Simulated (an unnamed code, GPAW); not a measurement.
## Ti3In: energy against volume and a worked fit

It takes space group Pm-3m (No. 221, cubic). The conventional cell has a = 4.156 Å, b = 4.156 Å, c = 4.156 Å, α = 90.00°, β = 90.00°, γ = 90.00°. Around In (site symmetry m-3m) lie 12 Ti at 2.94 Å. Ti (site symmetry 4/mmm) is surrounded by 4 In at 2.94 Å and 8 Ti at 2.94 Å.

The cell comes from a database or a generator and needn't be the stable form of this composition.

The cell was scaled at fixed shape and fractions and run with GPAW, PAW data sets generated for this functional, cutoff 600 eV; PBEsol, k mesh 7 × 7 × 7 on the cell of 4 atoms, fermi-dirac occupations of 0.05 eV, no spin polarisation, no spin-orbit coupling. Energies are those that the program minimises, any entropy of the smearing included. For a metal such a mesh isn't converged to the digits shown.

```csv
V (Å³/atom),energy over the lowest row (meV/atom)
16.8720,5.28
17.2310,0.00
17.5899,?
17.9489,5.81
18.3079,15.78
18.6669,29.95
19.0258,47.75
```

Problem. Fit the third-order Birch-Murnaghan form, give V0, B0 and B′, and predict the energy left open.

Solution. With y = (V0/V)^(2/3), E = E0 + (9 V0 B0/16) [(y - 1)³ B′ + (y - 1)² (6 - 4y)]. Least squares through the rows shown give V0 = 17.3847 Å³/atom, E0 = -0.50 meV, B0 = 116.4 GPa (1 eV/Å³ = 160.218 GPa) and B′ = 4.10, with a largest miss of 0.03 meV. At V = 17.5899 the form with these constants gives 0.36 meV; the run gave 0.32 meV an atom. Other set-ups at this level, from all their volumes (Å³/atom, GPa): unnamed code, all-electron LAPW, scalar-relativistic: V0 17.354, B0 116.1.

Wall times with 4 atoms in the input: PBEsol equation of state in the unnamed code, 95 s on 2 threads of Arm Neoverse N1. Each time covers all that its run computed. The hosts were shared, and the unnamed code was a development build.
